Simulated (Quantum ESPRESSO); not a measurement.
GaAs: equation of state with LDA

Crystal: GaAs.

```xyz
2
Lattice="-2.4781 2.6317 1.4848 2.4781 -2.6317 1.4848 2.4781 2.6317 -1.4848" Properties=species:S:1:pos:R:3 pbc="T T T"
As    0.0000    0.0000    2.8284
Ga    0.0000    2.6317    0.3031
```

Measurements of this composition are mostly on another form, of space group No. 216.

```yaml
Program: Quantum ESPRESSO 7.5
Task: equation of state
Functional: LDA
Potentials_or_basis: GBRV 1.5 LDA
Cutoff: 762 eV
Density_cutoff: 6095 eV
k_mesh: 10 × 10 × 10
Occupations: fermi-dirac, width 0.05 eV
Spin: no spin polarisation
```

```yaml
Equilibrium_volume: "17.91 Å³/atom (rough: see the caveat)"
Bulk_modulus_at_fixed_shape_and_positions: 81 GPa (rough)
```

Energy against volume, from the lowest point:
| volume (Å³/atom) | energy (meV/atom) |
| --- | --- |
| 18.205 | 0.00 |
| 18.592 | 4.94 |
| 18.979 | 13.31 |
| 19.367 | 24.71 |
| 19.754 | 38.79 |
| 20.141 | 55.28 |
| 20.529 | 73.85 |

All runs of the series together: 8.6 min on 2 threads of Arm Neoverse V1, on a shared host.

Caveat: the minimum lies near or beyond the end of the volumes run; the cell was scaled at fixed shape and fractional positions, which overstates the stiffness of a crystal with free parameters, most of all of layers and chains.
